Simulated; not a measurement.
BW (I4_1/amd): electronic heat capacity and spin susceptibility from the density of states

Method: DFT PBE, scalar-relativistic, plane waves, PAW.

Settings: cutoff 420 eV, Γ-centred mesh 16×16×16 on the computed 8-atom cell, Gaussian smearing of 0.10 eV; no spin polarisation.

Relaxed cell: I4_1/amd, a = 3.142 Å, b = 3.142 Å, c = 16.988 Å, α = 90.00°, β = 90.00°, γ = 90.00°, 8 atoms in the primitive cell. Whether it is the stable form of this composition wasn't checked.

The density of states at the Fermi level is 2.448 states/eV in the cell of 8 atoms (4 formula units; both spins, tetrahedra on a 24×24×24 mesh).

Question: What Sommerfeld coefficient and Pauli susceptibility does this give?

Answer: Per formula unit N(E_F) = 0.612 states/eV. γ = (π²/3) k_B² N(E_F) N_A = 2.357 mJ/(mol K²) per state/eV, so γ = 1.4 mJ/(mol K²), a mole of formula units. χ_P = μ_B² N(E_F) N_A = 3.23×10⁻⁵ emu/mol per state/eV gives 2.0×10⁻⁵ emu/mol. This is the bare band result: a measured γ of the same phase is as a rule larger by a factor 1 + λ from phonons and spin fluctuations, the spin part of χ is larger by the Stoner factor, and a measured χ also holds orbital and core terms. N(E_F) at one energy is sensitive to the mesh where the density of states has sharp peaks.

Spin-orbit coupling is left out, which matters for the bands of heavy elements.

Cost: 1 run of about 6.2 core-minutes, on Arm Neoverse V2 (shared hosts).